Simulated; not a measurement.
Cr: experiment and calculation

**What was measured.**

From a printed reference work, textbook, for a bulk crystal of Cr at 298 K: lattice constant a 2.884 Å.

How close the calculation comes is told below.

Method: DFT PBE, scalar-relativistic, plane waves, PAW.

Cutoff 420 eV; k points 20×20×20 on the computed 1-atom cell (Γ-centred); Gaussian smearing, width 0.10 eV; no spin polarisation.

Relaxed structure, symmetry kept:

```
CELL_PARAMETERS angstrom
-1.42392 1.42392 1.42392
1.42392 -1.42392 1.42392
1.42392 1.42392 -1.42392
ATOMIC_POSITIONS crystal
Cr 0.00000 0.00000 0.00000
```

- Space group: Im-3m (No. 229)
- Volume per atom: 77.9 bohr³
- Formation energy from the elements' standard states (uncorrected): +0.012 eV/atom
- Kohn–Sham band gap: none (metal)
- Density of states at the Fermi level: 0.67 states/eV per cell
- Löwdin character within 0.5 eV of the Fermi level: Cr 3d 93 %
- Bulk modulus: 258 GPa
- Its pressure derivative: 4.3
- Bader charges (e): Cr (1 in the cell) 0.00

A ferromagnetic start lost its moments in a first run, so spin was left out; other magnetic orders weren't tried.

A measured lattice constant a of Cr is 2.884 Å (298 K; a printed reference work, textbook); the calculated 2.848 Å misses it by -1.3 %. The calculation is for 0 K without zero-point motion.

Run times: 7 of the runs behind this needed 1.6 to 17 s of wall time each (median 1.7 s), on one thread of Arm Neoverse V2 (where recorded). For example: PBE single point (5 runs), 1.6 to 14 s each; PBE cell relaxation, 7.5 s. This isn't a like-for-like benchmark. Some hosts were shared with other jobs. The program was a development build.
